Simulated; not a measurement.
Hf₂S: a faulty run and its cure

Someone meant to compute Hf₂S with PBEsol, plane waves and PAW and wrote this input.

```yaml
crystal:
  lattice:
    - [3.3742737662, 0.0, 0.0]
    - [-1.6871368831, 2.9222068008, 0.0]
    - [0.0, 0.0, 11.71740703]
  atoms:
    - { symbol: Hf, position: [0.6666666667, 0.3333333333, 0.89981164] }
    - { symbol: Hf, position: [0.3333333333, 0.6666666667, 0.39981164] }
    - { symbol: Hf, position: [0.6666666667, 0.3333333333, 0.60018836] }
    - { symbol: Hf, position: [0.3333333333, 0.6666666667, 0.10018836] }
    - { symbol: S, position: [0.0, 0.0, 0.75] }
    - { symbol: S, position: [0.0, 0.0, 0.25], spin: 2.0 }
basis:
  ecutwfc: 420
kpoints:
  mp_grid: { grid: [12, 12, 4] }
hamiltonian:
  xc: pbesol
scf:
  occupations: { method: gaussian, width: 0.1 }
output:
  forces: true
  stress: true
  eigenvalues: true
  populations: true
magnetization:
  spin_polarized: false
```

Command:

```bash
dft run input.yaml --threads 1 --pin off --max-ram 2560MiB --backend cpu --events-out ev --progress --plain --runs-dir out
```

The program printed:

```text
Error: inconsistent input (magnetization.spin_polarized): false but per-atom `spin:`, `per_species`, `initial_magnetization`, `magnetic_field`, or `spin_locking` is set
```

Task: Why did this happen?

Result: The fault is starting moments without spin polarisation. Moments need two spin channels. The cure is the moments removed, as this run is meant to be without spin (a magnetic crystal would need spin polarisation switched on instead).

The change to the input:

```diff
 crystal:
   atoms:
-    - { symbol: S, position: [0.0, 0.0, 0.25], spin: 2.0 }
+    - { symbol: S, position: [0.0, 0.0, 0.25] }
-magnetization:
-  spin_polarized: false
```

Result of the mended run: a pressure of -2.84 GPa, a largest force of 0.195 eV/Å, no gap.

The mended run took 27 s on 1 thread of Arm Neoverse V2 (shared host), peak memory 0.57 GiB.